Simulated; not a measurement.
**How much do the gradients of KMo₃S₃ depend on the method?**

Cell: a computed structure from the Materials Project (it need not be an observed phase).

Space group P6_3/m (No. 176); a = 8.8591, c = 4.4226 Å, γ = 120.00°.

| site | Wyckoff | site symmetry | x | y | z |
| --- | --- | --- | --- | --- | --- |
| K | 2d | -6.. | 0.3333 | 0.6667 | 0.7500 |
| Mo | 6h | m.. | 0.0325 | 0.8468 | 0.7500 |
| S | 6h | m.. | 0.3523 | 0.0640 | 0.7500 |

One atom of each set is listed.

First run. Method: Kohn–Sham DFT, PBE, plane waves and PAW, scalar-relativistic, 420 eV cutoff, Γ-centred 5×5×8 k-points, Fermi–Dirac smearing 0.05 eV.

```tsv
site	V_zz (10²¹ V/m²)	η
K	0.68	0.00
Mo	6.65	0.82
S	-2.99	0.03
```

Second run. The same atoms and settings, except that the functional is r2SCAN and the cutoff is 500 eV.

**Question.** What does the second run give?

**Answer.** 

| site | V_zz | η | change of V_zz |
| --- | --- | --- | --- |
| K | 0.57 | 0.00 | -0.11 |
| Mo | 6.87 | 0.74 | +0.22 |
| S | -2.78 | 0.07 | +0.21 |

The largest change of V_zz is on Mo, from 6.65 to 6.87. In per cent, |V_zz| changes by +3 on Mo, -7 on S (all sites that start above 2).

The run finds no gap above 0.1 eV (a metal, or nearly one), so the gradients can move by 10 % or more with the k-mesh. Without spin–orbit coupling (the program notes it for Mo) the gradients can shift by some per cent, and by up to a factor of two, as the program warns.
For the first run: The largest force is 0.4 eV/Å, so the atoms aren't at the calculated equilibrium and relaxing them would move these values.

Cost: of two timed runs behind this (inputs of 14 atoms), the shorter needed 57 s of wall time and the longer 2 min, on one thread of Arm Neoverse V2. Launch command: `dft run input.yaml --threads 1 --pin off --max-ram 2560MiB --backend cpu --events-out ev --progress --plain --runs-dir out`. The hosts were shared, and the program was a development build.
